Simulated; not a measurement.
# TaP (I4_1md): further runs

One crystal, TaP, is run at these levels: PBE+D3(BJ), PBE+D4, PBEsol+D3(BJ); tasks: relaxation of cell and atoms.

Program: an electronic-structure code. These are calculated values, not measurements. Logs are shortened: lines on timing, memory, paths and dates and some standing lists are left out, and cuts for length are marked.

## (1) The crystal as given

The structure is tetragonal, space group I4_1md (No. 109). Conventional cell: a = 3.325 Å, b = 3.325 Å, c = 11.401 Å, α = 90.00°, β = 90.00°, γ = 90.00°. Around Ta (site symmetry 2mm) lie 6 P at 2.53 to 2.54 Å. P (site symmetry 2mm) is surrounded by 6 Ta at 2.53 to 2.54 Å.

The cell is a database's computed one.

## (2) Relaxation of cell and atoms, PBE+D3(BJ)

input.yaml

```yaml
crystal:
  lattice:
    - [-1.6624996, 1.6624996, 5.70069652]
    - [1.6624996, -1.6624996, 5.70069652]
    - [1.6624996, 1.6624996, -5.70069652]
  atoms:
    - { symbol: Ta, position: [0.74958442, 0.74958442, 0.0] }
    - { symbol: Ta, position: [0.49958442, 0.99958442, 0.5] }
    - { symbol: P, position: [0.16641757, 0.16641757, 0.0] }
    - { symbol: P, position: [0.91641757, 0.41641757, 0.5] }
hamiltonian:
  xc: pbe
  pseudopotentials: { kind: paw }
  dispersion: d3bj
kpoints:
  mp_grid: { grid: [11, 11, 11] }
scf:
  occupations: { method: fermi_dirac, width: 0.05 }
output:
  forces: true
  stress: true
  write_density: true
  write_potential: true
  elf: true
  volumetric_format: npy
relax:
  f_tol: 0.01
  max_steps: 40
  cell: { stress_tol: 0.05 }
```

Potentials or basis: built-in PAW.

Started as:

```
$ dft run input.yaml --threads 2 --pin off --max-ram 5632MiB --backend cpu --events-out ev --progress --plain --runs-dir out
```

What it wrote:

```text
Warning: RAYON_NUM_THREADS=2 ignored (pool sized by the plan → 2); use --threads N
basis.fft_grid_basis auto: the FFT boxes are laid along the combinations [[1, -1, 0], [0, 1, 0], [1, 0, 1]] of the cell's own vectors, 4.702, 6.167 and 3.325 Å long. The dense box has 32×45×24 points. Along the cell's own vectors, as sized, it would have 45×45×45, 2.64 times as many. Of the 8 symmetry operations that the crystal satisfies within crystal.symmetry.tolerance (time reversal apart; of a slab, those that keep its plane) the dense box along the cell's own vectors carries 8, and the one as laid loses 7 of those. basis.fft_grid_basis: typed keeps the cell's own vectors: state it where this run's energies or levels are differenced outside the engine with another run's, or held beside a run that keeps those vectors. Those combinations have planes normal to reciprocal vector 3, as the cell's own vectors have. Each planar average written beside output.write_density, output.write_potential has a row for each plane of the box: 24. The volumetric files lie along those combinations, not along the cell's own vectors: a cube or XSF file states them, and fields.json those of NumPy files.
Engine: dft, x86_64-unknown-linux-gnu
Pseudopotentials: kind: paw
Pseudopotential: Ta, paw, valence charge 13, recommended cutoff 420 eV (normal), Ta.paw
Pseudopotential: P, paw, valence charge 5, recommended cutoff 420 eV (normal), P.paw
Functional definition: PBE
  parameter kappa = 0.804
  parameter beta = 0.06672455060314922
  exchange = pbe_x(kappa = kappa, mu = beta*pi^2/3)
  correlation = pbe_c(beta = beta)
Crystal: 4 atoms, lattice volume = 63.025 Å³
Basis set: ecut = 420 eV, 1215 PW (Γ), FFT grids on a1−a2, a2, a1+a3, exchange–correlation on 64×90×48 points (8 copies of the dense FFT grid, shifted against one another)
Bands: 22, of which v1, the nominal top of the filled ones, is band 18 counted from 1 (17 counted from 0)
Symmetry: 8 space group operations
Space group: I41md (ITA 109), of the structure as read, at distance tolerance 4.0e-5 Å
k-points: 126 of 1331 (time reversal used)
Non-local potential: Ta, projectors of the file, l = 0: 3, l = 1: 2, l = 2: 2, l = 3: 1
Non-local potential: P, projectors of the file, l = 0: 2, l = 1: 2, l = 2: 2
PAW form: soft (Blöchl's): semilocal exchange-correlation on the pseudo side does not see the compensation charge
PAW one-centre angular grid: Ta, 590 points (default); XC on 64 Gauss nodes
PAW one-centre angular grid: P, 110 points (default); XC on 64 Gauss nodes
Initial density: superposition of atomic densities (neutral atoms: chi_scale 0, normalization atom), corrected by the library's trained network
Initial wavefunctions: pseudopotential atomic-orbital guess
Functional: x = pbe(κ = 0.804, μ = 0.2195149727645171), c = pbe(β = 0.06672455060314922)
SCF iter   1: F=—  HF=-21382.098350 eV  |F-HF|=—  |Δ(HF+E_count)|=         —  Δρ=8.11e-3  dr2=3.56e-2  ethr=1.77e-3  ⟨swp⟩=6.0  Hψ=14213  notcnv=0
preconditioner: auto → Kerker (q_TF=auto, 2.485 Å⁻¹)  [metal: Δε(μ)=0.025 eV  Ē_g=7.235 eV  σ=0.050 eV  W_gap=0.12  n_scr=12 (ndim 8)  ℏωp=20.9 eV  f_vac=0.000  D(μ)=0.47/eV (n_scr^D=2)]
SCF iter   2: F=—  HF=-21382.094737 eV  |F-HF|=—  |Δ(HF+E_count)|=   3.61e-3  Δρ=4.32e-3  dr2=7.90e-3  ethr=9.90e-5  ⟨swp⟩=1.2  Hψ=3808  notcnv=0
SCF iter   3: F=—  HF=-21382.094720 eV  |F-HF|=—  |Δ(HF+E_count)|=   1.68e-5  Δρ=9.07e-4  dr2=3.73e-4  ethr=2.20e-5  ⟨swp⟩=2.0  Hψ=3674  notcnv=0
SCF iter   4: F=—  HF=-21382.094726 eV  |F-HF|=—  |Δ(HF+E_count)|=   5.73e-6  Δρ=1.26e-4  dr2=1.16e-5  ethr=1.04e-6  ⟨swp⟩=2.2  Hψ=3888  notcnv=0
SCF iter   5: F=—  HF=-21382.094724 eV  |F-HF|=—  |Δ(HF+E_count)|=   1.77e-6  Δρ=2.23e-5  dr2=2.84e-7  ethr=3.21e-8  ⟨swp⟩=2.0  Hψ=3975  notcnv=0
SCF iter   6: F=-21382.094724 eV  HF=-21382.094724 eV  |F-HF|=2.37e-9  |Δ(HF+E_count)|=   5.46e-8  Δρ=3.79e-6  dr2=8.95e-9  ethr=2.78e-10  ⟨swp⟩=8.1  Hψ=17997  notcnv=0
SCF 1 converged in 6 iterations: F = -21382.094724 eV  dr2 = 8.95e-9
relax step   1: F+E_penalty+E_count = -21382.09472441 eV  Δ(F+E_penalty+E_count) = +0.000e0 eV  max|allowed force component| = 1.305e-2 eV/Å  Δτ_max = 0.0000 Å  P = -4.548 GPa  Ω = 63.025 Å³  (6 SCF iters, dr2 threshold 1.00e-7 eV, accepted)
Crystal: 4 atoms, lattice volume = 60.603 Å³
Basis set: ecut = 420 eV, 1175 PW (Γ), FFT grids on a1−a2, a2, a1+a3, exchange–correlation on 64×90×48 points (8 copies of the dense FFT grid, shifted against one another)
Initial density: handed on by an earlier stage of this run
Initial wavefunctions: those handed on with the density
iter 1 solved again at ethr=1.74e-5 eV; its pass at ethr=3.10e-3 eV (dr2=6.26e-3 eV) is discarded
SCF iter   1: F=—  HF=-21382.104246 eV  |F-HF|=—  |Δ(HF+E_count)|=         —  Δρ=2.76e-3  dr2=6.09e-3  ethr=1.74e-5  ⟨swp⟩=1.9  Hψ=17455  notcnv=0
preconditioner: auto → Kerker (q_TF=auto, 2.501 Å⁻¹)  [metal: Δε(μ)=0.051 eV  Ē_g=7.378 eV  σ=0.050 eV  W_gap=0.24  n_scr=12 (ndim 8)  ℏωp=21.3 eV  f_vac=0.000  D(μ)=0.44/eV (n_scr^D=2)]
SCF iter   2: F=—  HF=-21382.103177 eV  |F-HF|=—  |Δ(HF+E_count)|=   1.07e-3  Δρ=1.57e-3  dr2=1.95e-3  ethr=1.69e-5  ⟨swp⟩=1.7  Hψ=3237  notcnv=0
SCF iter   3: F=—  HF=-21382.102612 eV  |F-HF|=—  |Δ(HF+E_count)|=   5.65e-4  Δρ=2.86e-4  dr2=6.92e-5  ethr=5.42e-6  ⟨swp⟩=2.0  Hψ=3857  notcnv=0
SCF iter   4: F=—  HF=-21382.102601 eV  |F-HF|=—  |Δ(HF+E_count)|=   1.08e-5  Δρ=8.00e-5  dr2=4.01e-6  ethr=1.92e-7  ⟨swp⟩=2.0  Hψ=4011  notcnv=0
SCF iter   5: F=-21382.102601 eV  HF=-21382.102601 eV  |F-HF|=2.80e-8  |Δ(HF+E_count)|=   2.19e-7  Δρ=1.35e-5  dr2=1.25e-7  ethr=1.11e-9  ⟨swp⟩=9.3  Hψ=20147  notcnv=0
SCF 2 converged in 5 iterations: F = -21382.102601 eV  dr2 = 1.25e-7
[... 16 lines left out ...]
SCF iter   3: F=-21382.116206 eV  HF=-21382.116206 eV  |F-HF|=8.00e-9  |Δ(HF+E_count)|=   8.44e-7  Δρ=7.12e-6  dr2=3.01e-8  ethr=3.40e-10  ⟨swp⟩=7.4  Hψ=19427  notcnv=0
SCF 4 converged in 3 iterations: F = -21382.116206 eV  dr2 = 3.01e-8
relax step   4: F+E_penalty+E_count = -21382.11620583 eV  Δ(F+E_penalty+E_count) = -4.090e-5 eV  max|allowed force component| = 2.125e-3 eV/Å  Δτ_max = 0.0002 Å  P = -0.006 GPa  Ω = 61.630 Å³  energy of the carried Pulay correction = +4.338e-4 eV  (3 SCF iters, dr2 threshold 1.22e-7 eV, accepted)
Initial wavefunctions: pseudopotential atomic-orbital guess (no wavefunctions were taken with the density)
iter 1 solved again at ethr=1.84e-8 eV; its pass at ethr=3.10e-3 eV (dr2=6.64e-6 eV) is discarded
SCF iter   1: F=—  HF=-21382.115810 eV  |F-HF|=—  |Δ(HF+E_count)|=         —  Δρ=3.67e-5  dr2=1.21e-7  ethr=1.84e-8  ⟨swp⟩=3.9  Hψ=23152  notcnv=0
SCF iter   2: F=—  HF=-21382.115807 eV  |F-HF|=—  |Δ(HF+E_count)|=   3.16e-6  Δρ=1.95e-5  dr2=3.88e-8  ethr=3.36e-10  ⟨swp⟩=2.1  Hψ=3517  notcnv=0
SCF iter   3: F=—  HF=-21382.115807 eV  |F-HF|=—  |Δ(HF+E_count)|=   4.33e-8  Δρ=1.18e-6  dr2=8.44e-10  ethr=1.08e-10  ⟨swp⟩=3.0  Hψ=5167  notcnv=0
SCF iter   4: F=-21382.115807 eV  HF=-21382.115807 eV  |F-HF|=0.00e0  |Δ(HF+E_count)|=  1.42e-10  Δρ=2.02e-7  dr2=2.21e-11  ethr=1.00e-12  ⟨swp⟩=5.4  Hψ=14630  notcnv=0
SCF 5 converged in 4 iterations: F = -21382.115807 eV  dr2 = 2.21e-11
relax step   5: F+E_penalty+E_count = -21382.11580661 eV  Δ(F+E_penalty+E_count) = +3.992e-4 eV  max|allowed force component| = 2.081e-3 eV/Å  Δτ_max = 0.0000 Å  P = -0.015 GPa  Ω = 61.630 Å³  stress off target by 2.76e-2 GPa  SCF on the basis re-selected at this cell (its energy is not comparable with the rows above)  (4 SCF iters)
basis re-selected at this cell: Δ(F+E_penalty+E_count) = +3.992e-4 eV, ΔP = -0.008 GPa vs the last step (what re-selecting the basis moved, of the pressure what is left beyond the Pulay correction that the steps carried, after the strain that the cell walked since its last selection, with what the two solves' SCF thresholds leave and, on support functions, any second-order correction that the steps lacked; it is no measure of the basis error at this ecutwfc). This SCF's stress stands 2.76e-2 GPa from its target on what of the cell is left free (relax.cell.stress_tol is 5.00e-2 GPa) and its largest allowed force component is 2.08e-3 eV/Å (relax.f_tol is 1.00e-2 eV/Å): within both
SCF converged after 4 iterations
Free energy (F): -21382.115807 eV
Harris-Foulkes:  -21382.115807 eV  (|F-HF|=0.00e0)
Internal energy: -21382.111947 eV  (E = F + TS)
E sigma→0 (E₀):  -21382.113877 eV
Entropy (-TS):   -0.003860 eV (-0.965 meV/atom)
Fermi energy:    16.424772 eV
--- Per-component energies (eV) ---
  E_band       = -195.232254
  E_kinetic    = 883.254901
  E_local      = -1380.203386  (includes V_loc(G=0)·N_el)
  E_nonlocal   = 97.012347
  E_hartree    = 492.247141
  E_xc         = -565.502579
  E_vxc        = -537.125469  (∫ρ·V_xc dr)
  E_paw        = -17932.968776  (= ΣΔE_a)
  E_vpaw       = -242.665211  (= ΣTr[D̂ρ^β])
  E_aug_tail   = 0.000323  (compensation charges beyond the density's cutoff)
  E_ewald      = -2973.507297
  E_disp       = -2.444623  (pairwise vdW)
  E_smearing   = -0.003860  (= −TS)
  E_closure    = 0.000000  (closes the sum)
  Σ components = -21382.115807   (vs F -21382.115807, Δ=0.00e0)
--- Forces (eV/Å), atoms counted from 1 ---
  atom   1  Ta    -0.00000000    -0.00000000     0.00208091
  atom   2  Ta     0.00000000    -0.00000000     0.00208091
  atom   3  P     -0.00000000     0.00000000    -0.00208073
  atom   4  P      0.00000000    -0.00000000    -0.00208073
  max |Σ_I F_I| component: 3.58e-7 eV/Å
--- Stress (GPa, compression-positive) ---
       -0.008157       0.000000       0.000000
        0.000000      -0.008157      -0.000000
        0.000000      -0.000000      -0.027592
  P = ⅓ Tr σ = -0.0146 GPa (-0.146 kbar)
--- Band table (eV; the first three rows and the last of 126) ---
  k-point 0: bands = ["-51.4851", "-51.4668", "-18.2190", "-18.0527", "-18.0527", "-17.9039", "-17.9039", "-17.8509", "2.5961", "5.4972", "9.3123", "13.0002", "13.8585", "13.8585", "13.8914", "14.4514", "14.7894", "14.7894", "17.4745", "18.4856", "19.1236", "19.7226"]
  k-point 1: bands = ["-51.4834", "-51.4659", "-18.2093", "-18.0732", "-18.0679", "-17.9244", "-17.9192", "-17.8495", "2.8488", "5.5985", "9.4350", "12.6032", "13.5682", "13.6193", "13.6460", "14.2891", "14.9217", "15.1322", "17.0668", "17.8053", "19.2160", "19.3898"]
  k-point 2: bands = ["-51.4791", "-51.4637", "-18.1896", "-18.1256", "-18.1008", "-17.9731", "-17.9584", "-17.8530", "3.5440", "5.8007", "9.9105", "11.6625", "12.4153", "12.9318", "13.1434", "14.5270", "15.4290", "15.6010", "16.7494", "16.8714", "18.7566", "19.9890"]
  k-point 125: bands = ["-51.4755", "-51.4751", "-18.0892", "-18.0581", "-18.0378", "-18.0269", "-17.9121", "-17.8947", "3.8261", "3.8531", "11.7217", "11.8424", "12.8185", "13.1528", "13.4131", "13.8567", "15.1458", "15.7100", "17.5214", "18.4087", "18.9157", "19.3794"]
--- Relaxed structure (4 steps of the walk, 4 accepted, 1 SCFs on fresh bases) ---
  F+E_penalty+E_count = -21382.11580661 eV   max|allowed force component| = 2.081e-3 eV/Å   (the final SCF, on the basis selected at the relaxed cell)
  cell:  # Å, volume = 61.6296 Å³
    - [-1.6544636181296872, 1.6544636181296872, 5.628792652459442]
    - [1.6544636181296872, -1.6544636181296872, 5.628792652459442]
    - [1.6544636181296872, 1.6544636181296872, -5.628792652459442]
  atoms:
    - { symbol: Ta, position: [0.7493143697063129, 0.7493143697063129, 1.571132942335049e-33] }
    - { symbol: Ta, position: [0.4993143697063129, 0.999314369706313, 0.5000000000000001] }
    - { symbol: P, position: [0.1666876202936871, 0.1666876202936871, -2.436134033170503e-34] }
    - { symbol: P, position: [0.9166876202936871, 0.4166876202936872, 0.5] }
```

Wall time 31 s (2 threads of Intel Xeon Platinum 8375C at 2.90GHz (Ice Lake), shared host); peak memory 0.58 GiB.

Results:

```
Free energy                            : -21382.1158 eV
Relaxed volume                         : 15.41 Å³/atom
Relaxed cell                           : a = 6.096 Å, b = 6.096 Å, c = 6.096 Å, α = 148.50°, β = 148.50°, γ = 45.14°
Space group after relaxing (to 0.05 Å) : I4_1md (No. 109)
Energy gained by relaxing              : 5.3 meV/atom
Ionic steps                            : 5
Pressure after relaxing                : 0.0 GPa
Band gap on the k mesh                 : none (metal or under the smearing width)
```

Forces in eV/Å, atoms in the order of the input:
```
Ta   0.000  0.000  0.002
Ta   0.000  0.000  0.002
P    0.000  0.000 -0.002
P    0.000  0.000 -0.002
```

The path:
```csv
step,energy change (eV),largest force (eV/Å),volume (Å³)
1,0.0000,0.0131,63.02
2,-0.0079,0.0281,60.60
3,-0.0214,0.0030,61.66
4,-0.0215,0.0021,61.63
5,-0.0211,0.0021,61.63
```

Final structure:
```
CELL_PARAMETERS angstrom
-1.65446 1.65446 5.62879
1.65446 -1.65446 5.62879
1.65446 1.65446 -5.62879
ATOMIC_POSITIONS crystal
Ta 0.74931 0.74931 0.00000
Ta 0.49931 0.99931 0.50000
P 0.16669 0.16669 0.00000
P 0.91669 0.41669 0.50000
```

Levels at points of the mesh, in eV from the Fermi level:
```
           k point  band 14  band 15  band 16  band 17  band 18  band 19  band 20  band 21  band 22
(0.00, 0.00, 0.00)    -2.57    -2.53    -1.97    -1.64    -1.64     1.05     2.06     2.70     3.30
```

Caveat: the plane-wave basis is chosen anew once the cell has moved, so the energies of steps on either side of that aren't comparable; pairwise dispersion overbinds metals, which lowers pressure and volume. Spin-orbit coupling is left out, which matters for the levels of Ta.

(Part 1 of 2 ends here.)
